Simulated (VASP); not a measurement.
# CdI2 in VASP: work function with PBE

Aim: the work function of CdI2 with PBE.

All numbers are computed with VASP 6.6.1; they aren't measurements. Logs are shortened: lines on timing, memory, paths and dates and some standing lists are left out, and cuts for length are marked.

## 1. The cell of the first run

The cell holds a slab with vacuum, 12 atoms: a = 4.244 Å, b = 8.066 Å, c = 25.264 Å, α = 90.00°, β = 90.00°, γ = 105.25°.

## 2. Work function, PBE (the (0 1 1) slab of CdI2, cut from the database cell, not relaxed)

The input, INCAR:

```
SYSTEM = CdI2
ALGO     = Normal         ! electronic algorithm
DIPOL    = 0.5 0.5 0.500
EDIFF    = 1E-6           ! SCF threshold, eV
ENCUT    = 520            ! plane-wave cutoff, eV
GGA      = PE             ! functional
IDIPOL   = 3            
ISIF     = 2              ! what is computed and relaxed
ISMEAR   = 0              ! smearing method
LASPH    = .TRUE.         ! aspherical terms in the spheres
LCHARG   = .TRUE.         ! write CHGCAR
LDIPOL   = .TRUE.       
LELF     = .TRUE.         ! ELF
LREAL    = .FALSE.        ! projectors in reciprocal space
LVACPOTAV= .TRUE.       
LVHAR    = .TRUE.       
LWAVE    = .FALSE.        ! write WAVECAR
NELM     = 100            ! most SCF steps
PREC     = Accurate       ! precision mode
SIGMA    = 0.05           ! smearing width, eV
```

The input, KPOINTS:

```
k-points
0
G
  7 7 1
  0 0 0
```

The input, POSCAR:

```
CdI2
1.0
    4.2439992147      0.0000000000      0.0000000000
   -2.1219996073      7.7816789962      0.0000000000
    0.0000000000      0.0000000000     25.2639646093
I Cd
8 4
Direct
    0.0224431514      0.0448863028      0.2968655204
    0.7544744888      0.5089489777      0.3184424679
    0.4109019715      0.8218039430      0.4250961910
    0.1429333089      0.2858666180      0.4466731385
    0.7993607917      0.5987215833      0.5533268615
    0.5313921290      0.0627842582      0.5749038090
    0.1878196118      0.3756392235      0.6815575321
    0.9198509491      0.8397018984      0.7031344796
    0.3884588201      0.7769176402      0.3076539941
    0.7769176402      0.5538352805      0.4358846647
    0.1653764603      0.3307529207      0.5641153353
    0.5538352804      0.1076705610      0.6923460059
```

Potentials or basis: VASP PAW PBE potentials, release 64 (I, Cd).

On the command line:

```sh
> cat potpaw_PBE.64/I/POTCAR potpaw_PBE.64/Cd/POTCAR > POTCAR
> mpirun -np 1 vasp_std > vasp.out
```

OUTCAR:

```text
SYSTEM = CdI2
   EDIFF = 1E-6
   ENCUT = 520
   GGA = PE
   ISIF = 2
   ISMEAR = 0
   LASPH = .TRUE.
   LREAL = .FALSE.
   NELM = 100
   PREC = Accurate

 ion  position               nearest neighbor table
   1  0.022  0.045  0.297-   9 2.99   9 2.99
   2  0.754  0.509  0.318-  10 2.99   9 2.99   9 2.99
   3  0.411  0.822  0.425-  10 2.99  10 2.99   9 2.99
   4  0.143  0.286  0.447-  11 2.99  10 2.99  10 2.99
   5  0.799  0.599  0.553-  10 2.99  11 2.99  11 2.99
   6  0.531  0.063  0.575-  11 2.99  11 2.99  12 2.99
   7  0.188  0.376  0.682-  11 2.99  12 2.99  12 2.99
   8  0.920  0.840  0.703-  12 2.99  12 2.99
   9  0.388  0.777  0.308-   2 2.99   2 2.99   1 2.99   1 2.99   3 2.99
  10  0.777  0.554  0.436-   5 2.99   2 2.99   3 2.99   4 2.99   3 2.99   4 2.99
  11  0.165  0.331  0.564-   4 2.99   7 2.99   6 2.99   6 2.99   5 2.99   5 2.99
  12  0.554  0.108  0.692-   7 2.99   8 2.99   8 2.99   7 2.99   6 2.99

  LATTYP: Found a base centered orthorhombic cell.
 ALAT       =     4.2439992147
 B/A-ratio  =     3.6671444091
 C/A-ratio  =     5.9528674091

  Lattice vectors:

 A1 = (   2.1219996073,  -7.7816789962,   0.0000000000)
 A2 = (   2.1219996074,   7.7816789962,   0.0000000000)
 A3 = (   0.0000000000,   0.0000000000,  25.2639646093)

Analysis of symmetry for initial positions (statically):
=====================================================================
 Subroutine PRICEL returns:
 Original cell was already a primitive cell.

 Routine SETGRP: Setting up the symmetry group for a
 base centered orthorhombic supercell.

 Subroutine GETGRP returns: Found  4 space group operations
 (whereof  2 operations were pure point group operations)
 out of a pool of  8 trial point group operations.

The static configuration has the point symmetry C_1h.
 The point group associated with its full space group is C_2h.

Analysis of symmetry for dynamics (positions and initial velocities):
=====================================================================
 Subroutine PRICEL returns:
 Original cell was already a primitive cell.

 Routine SETGRP: Setting up the symmetry group for a
 base centered orthorhombic supercell.

 Subroutine GETGRP returns: Found  4 space group operations
 (whereof  2 operations were pure point group operations)
 out of a pool of  8 trial point group operations.

The dynamic configuration has the point symmetry C_1h.
 The point group associated with its full space group is C_2h.

 Subroutine INISYM returns: Found  4 space group operations
 (whereof  2 operations are pure point group operations),
 and found     1 'primitive' translations

----------------------------------------------------------------------------------------

                                     Primitive cell

  volume of cell :     834.3535

  direct lattice vectors                    reciprocal lattice vectors
     4.243999215  0.000000000  0.000000000     0.235626811  0.064253486  0.000000000
    -2.121999607  7.781678996  0.000000000     0.000000000  0.128506971  0.000000000
     0.000000000  0.000000000 25.263964609     0.000000000  0.000000000  0.039582069

  length of vectors
     4.243999215  8.065817400 25.263964609     0.244230433  0.128506971  0.039582069

  position of ions in fractional coordinates (direct lattice)
     0.022443151  0.044886303  0.296865520
     0.754474489  0.508948978  0.318442468
     0.410901972  0.821803943  0.425096191
     0.142933309  0.285866618  0.446673139
     0.799360792  0.598721583  0.553326861
     0.531392129  0.062784258  0.574903809
     0.187819612  0.375639224  0.681557532
     0.919850949  0.839701898  0.703134480
     0.388458820  0.776917640  0.307653994
     0.776917640  0.553835281  0.435884665
     0.165376460  0.330752921  0.564115335
     0.553835280  0.107670561  0.692346006

  ion indices of the primitive-cell ions
   primitive index   ion index
                 1           1
                 2           2
                 3           3
                 4           4
                 5           5
                 6           6
                 7           7
                 8           8
                 9           9
                10          10
                11          11
                12          12

----------------------------------------------------------------------------------------

 KPOINTS: k-points

Automatic generation of k-mesh.
 Grid dimensions read from file:
 generate k-points for:    7    7    1

 Generating k-lattice:

  Cartesian coordinates                     Fractional coordinates (reciprocal lattice)
     0.033660973  0.009179069  0.000000000     0.142857143  0.000000000  0.000000000
     0.000000000  0.018358139  0.000000000     0.000000000  0.142857143  0.000000000
     0.000000000  0.000000000  0.039582069     0.000000000  0.000000000  1.000000000

  Length of vectors
     0.034890062  0.018358139  0.039582069

  Shift w.r.t. Gamma in fractional coordinates (k-lattice)
     0.000000000  0.000000000  0.000000000

 Subroutine IBZKPT returns following result:
 ===========================================

 Found     16 irreducible k-points:

 Following reciprocal coordinates:
            Coordinates               Weight
  0.000000  0.000000  0.000000      1.000000
  0.142857  0.000000  0.000000      4.000000
  0.285714  0.000000  0.000000      4.000000
  0.428571  0.000000  0.000000      4.000000
  0.000000  0.142857  0.000000      2.000000
  0.142857  0.142857  0.000000      4.000000
[... 8 lines left out ...]
  0.000000  0.428571  0.000000      2.000000
  0.142857  0.428571  0.000000      2.000000
   k-points           NKPTS =     16   k-points in BZ     NKDIM =     16   number of bands    NBANDS=     62
   number of dos      NEDOS =    301   number of ions     NIONS =     12
   total plane-waves  NPLWV = 368640
   dimension x,y,z NGX =    32 NGY =   60 NGZ =  192
   dimension x,y,z NGXF=    64 NGYF=  120 NGZF=  384
   ions per type =               8   4
   NGX,Y,Z   is equivalent  to a cutoff of  12.54, 12.37, 12.63 a.u.
   NGXF,Y,Z  is equivalent  to a cutoff of  25.07, 24.73, 25.27 a.u.
 SYSTEM =  CdI2
   PREC   = accura    normal or accurate (medium, high low for compatibility)
   ISTART =      0    job   : 0-new  1-cont  2-samecut
   ICHARG =      2    charge: 1-file 2-atom 10-const
   ISPIN  =      1    spin polarized calculation?
   LNONCOLLINEAR =      F non collinear calculations
   LSORBIT =      F    spin-orbit coupling
   LASPH  =      T    aspherical Exc in radial PAW
   ENCUT  =  520.0 eV  38.22 Ry    6.18 a.u.   7.89 15.00 46.97*2*pi/ulx,y,z
   NELM   =    100;   NELMIN=  2; NELMDL= -5     # of ELM steps
   EDIFF  = 0.1E-05   stopping-criterion for ELM
   LREAL  =      F    real-space projection
   EDIFFG = 0.1E-04   stopping-criterion for IOM
   NSW    =      0    number of steps for IOM
   IBRION =     -1    ionic relax: 0-MD 1-quasi-New 2-CG
   NFREE  =      0    steps in history (QN), initial steepest desc. (CG)
   ISIF   =      2    stress and relaxation
   ISYM   =      2    0-nonsym 1-usesym 2-fastsym
   POTIM  = 0.5000    time-step for ionic-motion
   TEBEG  =    0.0;   TEEND  =   0.0 temperature during run
   PSTRESS=    0.0 pullay stress
   NELECT =     104.0000    total number of electrons
   NUPDOWN=      -1.0000    fix difference up-down
   EMIN   =  10.00;   EMAX   =-10.00  energy-range for DOS
   EFERMI =   0.00;   METHOD = LEGACY
   ISMEAR =     0;   SIGMA  =   0.05  broadening in eV -4-tet -1-fermi 0-gaus
   EFERMI_NEDOS =   21; number of points for ismear=-14 and -15
   IALGO  =     38    algorithm
   IMIX   =      4    mixing-type and parameters
     AMIX     =   0.40;   BMIX     =  1.00
     AMIX_MAG =   1.60;   BMIX_MAG =  1.00
  volume/ion in A,a.u.               =      69.53       469.21
  Fermi-wavevector in a.u.,A,eV,Ry     =   0.817779  1.545378  9.099064  0.668762
  Thomas-Fermi vector in A             =   1.928288
   LORBIT       =      0    0 simple, 1 ext, 2 COOP (PROOUT), +10 PAW based schemes
   GGA     = PE    functional components
   LHFCALC =     F    Hartree Fock is set to
   AEXX    =    0.0000 exact exchange contribution
   IVDW    =     0    specifies the selected vdW correction
   LEPSILON=     F    determine dielectric tensor
   LRPA    =     F    only Hartree local field effects (RPA)
 non-spin polarized calculation
 Gauss-broadening in eV      SIGMA  =   0.05
  energy-cutoff  :      520.00
  volume of cell :      834.35
 maximum number of plane-waves:     22511
   NGX = 15   NGY = 29   NGZ = 93

 dipolmoment           0.000000      0.000000     -0.000000 electrons x Angstroem

 number of electron     104.0000007 magnetization

 dipolmoment           0.000000      0.000000      0.000003 electrons x Angstroem

 Free energy of the ion-electron system (eV)
  ---------------------------------------------------
  ext. energy  EPLUGINS =         0.00000000
  ---------------------------------------------------
  free energy    TOTEN  =       -21.42099819 eV

  energy without entropy =      -21.42099819  energy(sigma->0) =      -21.42099819

 E-fermi :  -1.5054     XC(G=0):  -4.8456

 val. band max:       -1.7389001472   @ k =   0.0000   0.4286   0.0000
 cond. band min:       0.2453305212   @ k =   0.4286   0.2857   0.0000
 fundamental gap:      1.9842306684
 Fermi energy:        -1.5054456196

 k-point     1 :       0.0000    0.0000    0.0000
  band No.  band energies     occupation
      1     -13.9492      2.00000
      2     -13.8214      2.00000
      3     -13.6063      2.00000
      4     -13.4159      2.00000
      5     -13.2718      2.00000
      6     -13.2530      2.00000
[... 1029 lines left out ...]
     61       3.8853      0.00000
     62       3.9673      0.00000

------------------------ aborting loop because EDIFF is reached ----------------------------------------

  FORCE on cell =-STRESS in cart. coord.  units (eV):
  Direction    XX          YY          ZZ          XY          YZ          ZX
  --------------------------------------------------------------------------------------
  -------------------------------------------------------------------------------------
  Total        1.6530463      1.1842487      5.0932968      0.0000000      0.5046986      0.0000000
  in kB        3.1742818      2.2740676      9.7804640      0.0000000      0.9691536      0.0000000
  external PRESSURE =       5.0762712 kB  Pullay stress =       0.0000000 kB

 VOLUME and BASIS-vectors are now :
 -----------------------------------------------------------------------------
  energy-cutoff  :      520.00
  volume of cell :      834.35
      direct lattice vectors                 reciprocal lattice vectors
     4.243999215  0.000000000  0.000000000     0.235626811  0.064253486  0.000000000
    -2.121999607  7.781678996  0.000000000     0.000000000  0.128506971  0.000000000
     0.000000000  0.000000000 25.263964609     0.000000000  0.000000000  0.039582069

 POSITION                                       TOTAL-FORCE (eV/Angst)
 -----------------------------------------------------------------------------------
      0.00000      0.34929      7.50000        -0.000000     -0.534448     -0.357342
      2.12200      3.96048      8.04512        -0.000000     -0.051190     -0.544998
      0.00000      6.39501     10.73962         0.000000      0.032214      0.116495
     -0.00000      2.22452     11.28473        -0.000000     -0.101950     -0.123842
      2.12200      4.65906     13.97923         0.000000      0.101950      0.123842
      2.12200      0.48857     14.52435        -0.000000     -0.032214     -0.116495
      0.00000      2.92310     17.21885         0.000000      0.051190      0.544998
      2.12200      6.53429     17.76396         0.000000      0.534448      0.357342
      0.00000      6.04572      7.77256         0.000000      0.557161      0.307895
      2.12200      4.30977     11.01217         0.000000      0.059222      0.140998
     -0.00000      2.57381     14.25179        -0.000000     -0.059222     -0.140998
      2.12200      0.83786     17.49140        -0.000000     -0.557161     -0.307895
 -----------------------------------------------------------------------------------
    total drift:                                0.000010      0.000014      0.000109

  FREE ENERGIE OF THE ION-ELECTRON SYSTEM (eV)
  ---------------------------------------------------
  free  energy   TOTEN  =       -21.4209981914 eV

  energy  without entropy=      -21.4209981914  energy(sigma->0) =      -21.42099819

 vacuum level on the upper side and lower side of the slab         4.086         4.086
```

Run time: 11 min. Hardware: 1 thread of AMD EPYC 9R45 (Zen 5), shared host; peak memory 1.1 GiB.

Results:

```
Free energy                            : -21.4210 eV
Largest force                          : 0.643 eV/Å
Band gap on the k mesh                 : 1.98 eV, indirect (least direct gap 2.12 eV)
Ionisation potential of the upper face : 5.82 eV
```

Forces on the atoms (eV/Å):
```
I    0.000 -0.534 -0.357
I    0.000 -0.051 -0.545
I    0.000  0.032  0.116
I    0.000 -0.102 -0.124
I    0.000  0.102  0.124
I    0.000 -0.032 -0.116
I    0.000  0.051  0.545
I    0.000  0.534  0.357
Cd   0.000  0.557  0.308
Cd   0.000  0.059  0.141
Cd   0.000 -0.059 -0.141
Cd   0.000 -0.557 -0.308
```

Levels at points of the mesh, in eV from the valence-band top:
| k point | band 50 | band 51 | band 52 | band 53 | band 54 | band 55 |
| --- | --- | --- | --- | --- | --- | --- |
| (0.00, 0.00, 0.00) | -0.29 | -0.16 | -0.11 | 2.01 | 2.13 | 2.52 |

Caveat: spin-orbit coupling is left out, which moves the levels of the heavy elements.
